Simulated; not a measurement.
**Nb2CS2, a database entry at a rescaled volume**

```
Nb S C
1.0
     3.26578    0.00000    0.00000
    -1.63289    2.82825    0.00000
     0.00000    0.00000    8.53857
Nb S C
2 2 1
Direct
  0.33330 0.66670 0.14100
  0.66670 0.33330 0.85900
  0.33330 0.66670 0.66700
  0.66670 0.33330 0.33300
  0.00000 0.00000 0.00000
```

Method: PBE, spin-orbit coupling; PAW, plane waves to 420 eV, 9×9×3 Γ-centred mesh, fermi-dirac occupations (width 0.1 eV), atoms fixed.

The state carries no moments; the state need not be the lowest.

Problem. How is the charge shared?

Solution. Bader charges in e: Nb +1.69, C -1.80, S -0.79. In the mean Nb gives up most and C takes most.

Problem. What happens at the Fermi level?

Solution. It is a metal, with about 1.6 states/eV a cell as the mean within 0.25 eV of the Fermi level, mostly Nb d (52 %) and S p (35 %).

Problem. What does the stress say?

Solution. The pressure is 1.5 GPa (compression positive), so with the atoms held at these fractions the cell would first expand.

Problem. Which atom feels the largest force, and which way?

Solution. The largest is on Nb1 (and as large on other atoms): 0.24 eV/Å, components (0.00, 0.00, -0.24). It makes 57° with the line to a nearest neighbour, C5 at 2.24 Å.

Origin: a database entry at a rescaled volume. Caveats: the SCF threshold is loose for a stress.

Run time: the run behind this (5 atoms in its input) needed 80 s of wall time on 2 threads (processor not recorded). The program was a development build.
